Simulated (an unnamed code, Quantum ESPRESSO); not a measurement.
Given: the input of a run of Quantum ESPRESSO 7.5 on TiPd. Atoms were shifted at random by some hundredths of an Å from the given cell, which wasn't relaxed again for these runs. The cell comes from a database or a generator and needn't be the stable form of this composition.

The input pw.in:

```
&CONTROL
  calculation = 'scf'
  prefix = 'pwscf'
  outdir = './tmp'
  pseudo_dir = './pseudo'
  tprnfor = .true.
  tstress = .true.
  disk_io = 'nowf'
/
&SYSTEM
  ibrav = 0
  nat = 2
  ntyp = 2
  ecutwfc = 45
  ecutrho = 360
  nbnd = 21
  occupations = 'smearing'
  smearing = 'fd'
  degauss = 0.00367493
/
&ELECTRONS
  conv_thr = 4d-10
  electron_maxstep = 120
  mixing_beta = 0.5
/
ATOMIC_SPECIES
Pd   106.4200 pd_pbesol_v1.4.uspp.F.UPF
Ti    47.8670 ti_pbesol_v1.4.uspp.F.UPF
CELL_PARAMETERS angstrom
   2.8147090400    0.0000000000    0.0000000000
   0.0000000000    2.8147090400    0.0000000000
   0.0000000000    0.0000000000    3.8657642400
ATOMIC_POSITIONS crystal
Pd     0.5113320000    0.4891660000    0.5000840000
Ti    -0.0041190000   -0.0074900000    0.0197560000
K_POINTS automatic
9 9 7 0 0 0
```

Potentials or basis: GBRV 1.5 PBEsol.

The run is started by

```sh
$ OMP_NUM_THREADS=1 mpirun -n 2 pw.x -nk 2 -in pw.in > pw.out
```

Question: Translate it to the unnamed code. Potentials or basis there: all-electron LAPW, scalar-relativistic.

Answer: As run (cutoffs and basis follow the program's own potentials, and thresholds, step limits or extra output files can differ):

input.yaml

```yaml
crystal:
  lattice:
    - [2.81470904, 0.0, 0.0]
    - [0.0, 2.81470904, 0.0]
    - [0.0, 0.0, 3.86576424]
  atoms:
    - { symbol: Pd, position: [0.511332, 0.489166, 0.500084] }
    - { symbol: Ti, position: [-0.004119, -0.00749, 0.019756] }
kpoints:
  mp_grid: { grid: [9, 9, 7] }
scf:
  occupations: { method: fermi_dirac, width: 0.05 }
hamiltonian:
  xc: pbesol
  pseudopotentials: { kind: all_electron, lapw: { basis_error: 0.001 } }
output:
  forces: true
  stress: true
  eigenvalues: true
  populations: true
```

Potentials or basis: all-electron LAPW, scalar-relativistic.

Launch:

```bash
$ dft run input.yaml --threads 1 --pin off --max-ram 3072MiB --backend cpu --events-out ev --progress --plain --runs-dir out
```

Both were run:

|  | Quantum ESPRESSO | unnamed code |
| --- | --- | --- |
| Pressure | -3.5 GPa | -3.5 GPa |
| Largest force | 0.467 eV/Å | 0.461 eV/Å |

Where the unnamed code's input types no cutoff or centring, it takes its own default and a Γ-centred mesh.

Pressure is positive in compression.

Wall-clock times with 2 atoms in the input: PBEsol single point in the unnamed code, 1.8 min on one thread of Arm Neoverse V2. The times give a sense of scale. The hosts were shared, so the times are rough. The unnamed code was a development build.
